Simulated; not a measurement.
# Cost of a DFT run on SrN2O6

```yaml
crystal:
  lattice:
    - [7.81, 0.0, 0.0]
    - [0.0, 7.81, 0.0]
    - [0.0, 0.0, 7.81]
  atoms:
    - { symbol: Sr, position: [0.0, 0.0, 0.0] }
    - { symbol: Sr, position: [0.5, 0.0, 0.5] }
    - { symbol: Sr, position: [0.5, 0.5, 0.0] }
    - { symbol: Sr, position: [0.0, 0.5, 0.5] }
    - { symbol: "N", position: [0.341, 0.341, 0.341] }
    - { symbol: "N", position: [0.159, 0.659, 0.841] }
    - { symbol: "N", position: [0.841, 0.159, 0.659] }
    - { symbol: "N", position: [0.659, 0.841, 0.159] }
    - { symbol: "N", position: [0.659, 0.659, 0.659] }
    - { symbol: "N", position: [0.841, 0.341, 0.159] }
    - { symbol: "N", position: [0.159, 0.841, 0.341] }
    - { symbol: "N", position: [0.341, 0.159, 0.841] }
    - { symbol: O, position: [0.264, 0.291, 0.468] }
    - { symbol: O, position: [0.236, 0.709, 0.968] }
    - { symbol: O, position: [0.764, 0.209, 0.532] }
    - { symbol: O, position: [0.736, 0.791, 0.032] }
    - { symbol: O, position: [0.468, 0.264, 0.291] }
    - { symbol: O, position: [0.968, 0.236, 0.709] }
    - { symbol: O, position: [0.532, 0.764, 0.209] }
    - { symbol: O, position: [0.032, 0.736, 0.791] }
    - { symbol: O, position: [0.291, 0.468, 0.264] }
    - { symbol: O, position: [0.709, 0.968, 0.236] }
    - { symbol: O, position: [0.209, 0.532, 0.764] }
    - { symbol: O, position: [0.791, 0.032, 0.736] }
    - { symbol: O, position: [0.736, 0.709, 0.532] }
    - { symbol: O, position: [0.764, 0.291, 0.032] }
    - { symbol: O, position: [0.236, 0.791, 0.468] }
    - { symbol: O, position: [0.264, 0.209, 0.968] }
    - { symbol: O, position: [0.532, 0.736, 0.709] }
    - { symbol: O, position: [0.032, 0.764, 0.291] }
    - { symbol: O, position: [0.468, 0.236, 0.791] }
    - { symbol: O, position: [0.968, 0.264, 0.209] }
    - { symbol: O, position: [0.709, 0.532, 0.736] }
    - { symbol: O, position: [0.291, 0.032, 0.764] }
    - { symbol: O, position: [0.791, 0.468, 0.236] }
    - { symbol: O, position: [0.209, 0.968, 0.264] }
kpoints:
  mp_grid: { grid: [3, 3, 3] }
scf:
  occupations: { method: fermi_dirac, width: 0.02 }
hamiltonian:
  xc: pbe
  pseudopotentials: { kind: paw }
output:
  forces: true
  stress: true
  populations: true
  efg:
    quadrupole_moments_barn: { Sr: 0.305, "N": 0.02044, O: -0.02558 }
    contact_densities: true
relax:
  f_tol: 0.02
  max_steps: 60
```

```sh
dft run input.yaml --threads 1 --pin off --max-ram 3072MiB --backend cpu --events-out ev --progress --plain --runs-dir out
```

It runs on 1 thread of Intel Xeon 6975P-C (Granite Rapids) (x86_64; 44 cores open to the job, memory cap 3.0 GiB, no GPU), a shared host with a load of 0.3 a core.

Question: How much time and memory should be set aside?

Answer: About 56 s of wall time (56 s of CPU time) and 0.91 GiB. The run holds 224 valence electrons in 148 bands, about 9315 plane waves a k-point and 4 irreducible k-points, and took 38 SCF iterations, over 6 ionic steps. Times on a shared host vary by tens of per cent.
